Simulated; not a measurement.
# AlP: a line through a two-coordinate scan

One line of a two-coordinate grid on AlP (P6_3mc, No. 186; 4 atoms in the cell): volume per atom is varied, at c/a of the conventional cell = 1.515.

Method: DFT PBEsol, scalar-relativistic, plane waves, PAW.

17 further runs of the same task are left out: 17 set aside as unsound or not needed.

## 1. The system as given

Symmetry: P6_3mc, No. 186, hexagonal system. The conventional cell has a = 3.862 Å, b = 3.862 Å, c = 6.339 Å, α = 90.00°, β = 90.00°, γ = 120.00°. Al (site symmetry 3m) is surrounded by 4 P at 2.37 to 2.38 Å. P (site symmetry 3m) has 4 Al at 2.37 to 2.38 Å as nearest neighbours.

Structure file:

```
Al P
1.0
     3.86168    0.00000    0.00000
    -1.93084    3.34432    0.00000
     0.00000    0.00000    6.33918
Al P
2 2
Cartesian
  0.0000 2.2295 0.0005
  1.9308 1.1148 3.1701
  0.0000 2.2295 2.3767
  1.9308 1.1148 5.5463
```

It goes back to an entry of the Materials Project, which need not be the stable form.

This cell was relaxed beforehand with the same method: volume 20.47 Å³/atom, gap on the mesh 1.87 eV.

## 2. Plan of the line

The energy is mapped over volume and the cell's shape.

First coordinate, volume per atom: 7 values from 18.01 to 22.92 Å³. Second coordinate, c/a of the conventional cell: 7 values from 1.515 to 1.779.

Relaxed at each point: the atoms inside the fixed cell. Energies count from the relaxed crystal. Points are written as (first, second).

## 3. The run at (18.01 Å³, 1.515)

The input, input.yaml:

```yaml
crystal:
  lattice:
    - [3.8008024371, 0.0, 0.0]
    - [-1.9004012186, 3.2915914653, 0.0]
    - [0.0, 0.0, 5.7585957725]
  atoms:
    - { symbol: Al, position: [0.3333333333, 0.6666666667, 7.94283e-05] }
    - { symbol: Al, position: [0.6666666667, 0.3333333333, 0.5000794283] }
    - { symbol: P, position: [0.3333333333, 0.6666666667, 0.3749205717] }
    - { symbol: P, position: [0.6666666667, 0.3333333333, 0.8749205717] }
basis:
  ecutwfc: 420
kpoints:
  mp_grid: { grid: [9, 9, 6] }
hamiltonian:
  xc: pbesol
  pseudopotentials: { kind: paw, paw: { folder: soft_1 } }
scf:
  occupations: { method: gaussian, width: 0.05 }
output:
  forces: true
  stress: true
  eigenvalues: true
relax:
  adjacent_minimum: "off"
  f_tol: 0.01
  max_steps: 30
```

On the command line:

```bash
dft run input.yaml --threads 1 --pin off --max-ram 2048MiB --backend cpu --events-out ev --progress --plain --runs-dir out
```

Output, cut to the lines that bear on the results:

```text
Warning: <dir> the record states the generating functional pbe (its physics header spells it `PBE`), which answers neither for hamiltonian.xc's functional nor for the pbesol family's — results may be inconsistent (PPs are generated against a specific XC)
[...]
Warning: output.stress: scf.convergence.dr2_threshold = 1e-7 eV (the SCF's general default) is looser than the 4e-10 eV advised for a printed stress (1e-10 eV for each atom of the cell: 4). What an SCF threshold leaves in a stress goes as its square root, and in the free energy as the [...]
Warning: RAYON_NUM_THREADS=1 ignored (pool sized by the plan → 1); use --threads N
[...]
Pseudopotentials: kind: paw
Pseudopotential: Al, paw, valence charge 3, recommended cutoff 420 eV (normal), <dir>
Pseudopotential: P, paw, valence charge 5, recommended cutoff 420 eV (normal), <dir>
Functional definition: PBEsol
[...]
Crystal: 4 atoms, lattice volume = 72.044 Å³
Basis set: ecut = 420 eV, 1423 PW (Γ), exchange–correlation on 54×54×80 points (8 copies of the dense FFT grid, shifted against one another)
Bands: 12, of which v1, the nominal top of the filled ones, is band 8 counted from 1 (7 counted from 0)
Symmetry: 12 space group operations
Space group: P63mc (ITA 186), of the structure as read, at distance tolerance 4.2e-5 Å
k-points: 48 of 486 (time reversal used)
[...]
SCF iter   1: F=—  HF=-2531.636674 eV  |F-HF|=—  |Δ(HF+E_count)|=         —  Δρ=5.13e-2  dr2=2.33e0  ethr=3.10e-3  ⟨swp⟩=7.1  Hψ=4664  notcnv=0
[...]
relax step   1: F+E_penalty+E_count = -2530.79497445 eV  Δ(F+E_penalty+E_count) = +0.000e0 eV  max|allowed force component| = 1.591e0 eV/Å  Δτ_max = 0.0000 Å  (6 SCF iters, dr2 threshold 2.50e-6 eV, accepted)
[...]
relax step   4: F+E_penalty+E_count = -2530.95179924 eV  Δ(F+E_penalty+E_count) = -6.608e-4 eV  max|allowed force component| = 5.674e-4 eV/Å  Δτ_max = 0.0038 Å  (4 SCF iters, dr2 threshold 4.98e-7 eV, accepted)
[...]
relax step   5: F+E_penalty+E_count = -2530.95179924 eV  Δ(F+E_penalty+E_count) = -1.944e-9 eV  max|allowed force component| = 6.070e-4 eV/Å  Δτ_max = 0.0000 Å  (2 SCF iters, accepted)
SCF converged after 2 iterations
Free energy (F): -2530.951799 eV
[...]
E sigma→0 (E₀):  -2530.951799 eV
Fermi energy:    7.222888 eV
[...]
--- Forces (eV/Å), atoms counted from 1 ---
  atom   1  Al    -0.00000000    -0.00000000     0.00060525
  atom   2  Al     0.00000000     0.00000000     0.00060525
  atom   3  P      0.00000000    -0.00000000    -0.00060875
  atom   4  P      0.00000000     0.00000000    -0.00060875
[...]
--- Stress (GPa, compression-positive) ---
       10.952421       0.000000       0.000000
        0.000000      10.952421       0.000000
        0.000000       0.000000      19.835381
  P = ⅓ Tr σ = 13.9134 GPa (139.134 kbar)
--- Band table (eV; the first three rows and the last of 48) ---
  k-point 0: bands = ["-6.0598", "-3.6783", "0.3179", "4.8202", "4.8202", "6.1483", "6.1483", "6.8072", "8.1997", "10.2321", "10.2321", "10.6235"]
[...]
--- Relaxed structure (5 steps of the walk, 5 accepted, 0 SCFs on fresh bases) ---
  F+E_penalty+E_count = -2530.95179924 eV   max|allowed force component| = 6.070e-4 eV/Å
  atoms:
    - { symbol: Al, position: [0.3333333333333333, 0.6666666666666666, -0.009164737719090377] }
    - { symbol: Al, position: [0.6666666666666667, 0.3333333333333333, 0.4908352622809096] }
    - { symbol: P, position: [0.3333333333333333, 0.6666666666666666, 0.3841647377190903] }
    - { symbol: P, position: [0.6666666666666667, 0.3333333333333333, 0.8841647377190904] }
```

It took 7.4 s on 1 thread of AMD EPYC 9R45 (Zen 5), shared host; peak memory 0.42 GiB.

The steps of the relaxation:

| step | E - E(step 1) (eV/cell) | largest force component (eV/Å) |
| --- | --- | --- |
| 1 | 0.0000 | 1.5914 |
| 2 | -0.1313 | 0.5873 |
| 3 | -0.1562 | 0.0893 |
| 4 | -0.1568 | 0.0006 |
| 5 | -0.1568 | 0.0006 |

Step 1 is the start.

Energy on the map's scale: 127 meV/atom.

## 4. Point (18.83 Å³, 1.515)

input.yaml, as its differences from that of step 3:

```diff
@@ -2,5 +2,5 @@
   lattice:
-    - [3.8008024371, 0.0, 0.0]
-    - [-1.9004012186, 3.2915914653, 0.0]
-    - [0.0, 0.0, 5.7585957725]
+    - [3.8575609244, 0.0, 0.0]
+    - [-1.9287804622, 3.3407457571, 0.0]
+    - [0.0, 0.0, 5.8445905565]
   atoms:
```

On the command line:

```bash
dft run input.yaml --threads 1 --pin off --max-ram 2048MiB --backend cpu --events-out ev --progress --plain --runs-dir out
```

Output, cut to the lines that bear on the results:

```text
Warning: <dir> the record states the generating functional pbe (its physics header spells it `PBE`), which answers neither for hamiltonian.xc's functional nor for the pbesol family's — results may be inconsistent (PPs are generated against a specific XC)
[...]
Warning: output.stress: scf.convergence.dr2_threshold = 1e-7 eV (the SCF's general default) is looser than the 4e-10 eV advised for a printed stress (1e-10 eV for each atom of the cell: 4). What an SCF threshold leaves in a stress goes as its square root, and in the free energy as the [...]
Warning: RAYON_NUM_THREADS=1 ignored (pool sized by the plan → 1); use --threads N
[...]
Pseudopotentials: kind: paw
Pseudopotential: Al, paw, valence charge 3, recommended cutoff 420 eV (normal), <dir>
Pseudopotential: P, paw, valence charge 5, recommended cutoff 420 eV (normal), <dir>
Functional definition: PBEsol
[...]
Crystal: 4 atoms, lattice volume = 75.320 Å³
Basis set: ecut = 420 eV, 1495 PW (Γ), exchange–correlation on 54×54×80 points (8 copies of the dense FFT grid, shifted against one another)
Bands: 12, of which v1, the nominal top of the filled ones, is band 8 counted from 1 (7 counted from 0)
[...]
SCF converged after 3 iterations
Free energy (F): -2531.176354 eV
[...]
E sigma→0 (E₀):  -2531.176354 eV
Fermi energy:    6.755713 eV
[...]
--- Forces (eV/Å), atoms counted from 1 ---
  atom   1  Al     0.00000000    -0.00000000    -0.00010427
  atom   2  Al     0.00000000     0.00000000    -0.00010427
  atom   3  P     -0.00000000    -0.00000000     0.00007586
  atom   4  P      0.00000000     0.00000000     0.00007586
[...]
--- Stress (GPa, compression-positive) ---
        5.165723      -0.000000       0.000000
        0.000000       5.165723       0.000000
        0.000000       0.000000      14.405352
  P = ⅓ Tr σ = 8.2456 GPa (82.456 kbar)
--- Band table (eV; the first three rows and the last of 48) ---
  k-point 0: bands = ["-6.2450", "-4.0032", "0.0565", "4.4115", "4.4115", "5.6898", "5.6898", "6.2822", "7.5969", "9.7398", "9.7398", "9.7683"]
[...]
--- Relaxed structure (4 steps of the walk, 4 accepted, 0 SCFs on fresh bases) ---
  F+E_penalty+E_count = -2531.17635444 eV   max|allowed force component| = 9.006e-5 eV/Å
  atoms:
    - { symbol: Al, position: [0.33333333333333326, 0.6666666666666665, -0.008485330375257609] }
    - { symbol: Al, position: [0.6666666666666666, 0.33333333333333326, 0.49151466962474233] }
    - { symbol: P, position: [0.33333333333333326, 0.6666666666666665, 0.38348533037525756] }
    - { symbol: P, position: [0.6666666666666666, 0.33333333333333326, 0.8834853303752574] }
```

Wall time 6.1 s (1 thread of AMD EPYC 9R45 (Zen 5), shared host); peak memory 0.42 GiB.

Step by step:

```
step  energy from step 1 (eV/cell)  largest force component (eV/Å)
   1                        0.0000                          1.3701
   2                       -0.1059                          0.5237
   3                       -0.1277                          0.0375
   4                       -0.1278                          0.0001
```

Step 1 is the start.

That is 71 meV/atom from the zero.

## 5. Grid point (19.65 Å³, 1.515)

input.yaml, as its differences from that of step 4:

```diff
@@ -2,5 +2,5 @@
   lattice:
-    - [3.8575609244, 0.0, 0.0]
-    - [-1.9287804622, 3.3407457571, 0.0]
-    - [0.0, 0.0, 5.8445905565]
+    - [3.912630208, 0.0, 0.0]
+    - [-1.956315104, 3.3884371557, 0.0]
+    - [0.0, 0.0, 5.9280260281]
   atoms:
```

On the command line:

```bash
dft run input.yaml --threads 1 --pin off --max-ram 2048MiB --backend cpu --events-out ev --progress --plain --runs-dir out
```

Output, cut to the lines that bear on the results:

```text
[...]
relax step   4: F+E_penalty+E_count = -2531.29610086 eV  Δ(F+E_penalty+E_count) = -1.029e-4 eV  max|allowed force component| = 1.254e-4 eV/Å  Δτ_max = 0.0016 Å  (3 SCF iters, accepted)
SCF converged after 3 iterations
Free energy (F): -2531.296101 eV
[...]
E sigma→0 (E₀):  -2531.296101 eV
Fermi energy:    6.324492 eV
[...]
--- Forces (eV/Å), atoms counted from 1 ---
  atom   1  Al     0.00000000     0.00000000    -0.00014038
  atom   2  Al    -0.00000000    -0.00000000    -0.00014038
  atom   3  P     -0.00000000     0.00000000     0.00011041
  atom   4  P     -0.00000000    -0.00000000     0.00011041
[...]
--- Stress (GPa, compression-positive) ---
        0.524977      -0.000000      -0.000000
        0.000000       0.524977       0.000000
       -0.000000       0.000000       9.867139
  P = ⅓ Tr σ = 3.6390 GPa (36.390 kbar)
--- Band table (eV; the first three rows and the last of 48) ---
  k-point 0: bands = ["-6.4157", "-4.3019", "-0.1873", "4.0376", "4.0376", "5.2695", "5.2695", "5.7990", "7.0422", "8.9672", "9.2841", "9.2841"]
[...]
--- Relaxed structure (4 steps of the walk, 4 accepted, 0 SCFs on fresh bases) ---
  F+E_penalty+E_count = -2531.29610086 eV   max|allowed force component| = 1.254e-4 eV/Å
  atoms:
    - { symbol: Al, position: [0.33333333333333326, 0.6666666666666665, -0.007817282622225885] }
    - { symbol: Al, position: [0.6666666666666665, 0.33333333333333326, 0.4921827173777741] }
    - { symbol: P, position: [0.33333333333333326, 0.6666666666666665, 0.38281728262222586] }
    - { symbol: P, position: [0.6666666666666665, 0.33333333333333326, 0.8828172826222259] }
```

It took 6.4 s on 1 thread of AMD EPYC 9R45 (Zen 5), shared host; peak memory 0.43 GiB.

On the map this point reads 41 meV/atom.

## 6. The run at (20.47 Å³, 1.515)

input.yaml, as its differences from that of step 5:

```diff
@@ -2,5 +2,5 @@
   lattice:
-    - [3.912630208, 0.0, 0.0]
-    - [-1.956315104, 3.3884371557, 0.0]
-    - [0.0, 0.0, 5.9280260281]
+    - [3.9662655002, 0.0, 0.0]
+    - [-1.9831327501, 3.4348866813, 0.0]
+    - [0.0, 0.0, 6.0092888593]
   atoms:
```

On the command line:

```bash
dft run input.yaml --threads 1 --pin off --max-ram 2048MiB --backend cpu --events-out ev --progress --plain --runs-dir out
```

Output, cut to the lines that bear on the results:

```text
[...]
relax step   4: F+E_penalty+E_count = -2531.33080047 eV  Δ(F+E_penalty+E_count) = -1.615e-4 eV  max|allowed force component| = 2.020e-4 eV/Å  Δτ_max = 0.0021 Å  (4 SCF iters, accepted)
SCF converged after 4 iterations
Free energy (F): -2531.330800 eV
[...]
E sigma→0 (E₀):  -2531.330800 eV
Fermi energy:    5.923921 eV
[...]
--- Forces (eV/Å), atoms counted from 1 ---
  atom   1  Al     0.00000000    -0.00000000     0.00020542
  atom   2  Al     0.00000000     0.00000000     0.00020542
  atom   3  P     -0.00000000    -0.00000000    -0.00019862
  atom   4  P      0.00000000     0.00000000    -0.00019862
[...]
--- Stress (GPa, compression-positive) ---
       -3.202933       0.000000       0.000000
        0.000000      -3.202933      -0.000000
        0.000000       0.000000       6.055387
  P = ⅓ Tr σ = -0.1168 GPa (-1.168 kbar)
--- Band table (eV; the first three rows and the last of 48) ---
  k-point 0: bands = ["-6.5744", "-4.5786", "-0.4165", "3.6932", "3.6932", "4.8819", "4.8819", "5.3513", "6.5292", "8.2158", "8.8594", "8.8594"]
[...]
--- Relaxed structure (4 steps of the walk, 4 accepted, 0 SCFs on fresh bases) ---
  F+E_penalty+E_count = -2531.33080047 eV   max|allowed force component| = 2.020e-4 eV/Å
  atoms:
    - { symbol: Al, position: [0.33333333333333326, 0.6666666666666665, -0.00715717266226792] }
    - { symbol: Al, position: [0.6666666666666666, 0.33333333333333326, 0.49284282733773205] }
    - { symbol: P, position: [0.33333333333333326, 0.6666666666666665, 0.38215717266226784] }
    - { symbol: P, position: [0.6666666666666666, 0.33333333333333326, 0.8821571726622679] }
```

It took 6.9 s on 1 thread of AMD EPYC 9R45 (Zen 5), shared host; peak memory 0.43 GiB.

On the map this point reads 33 meV/atom.

(Continued in part 2 of 2.)
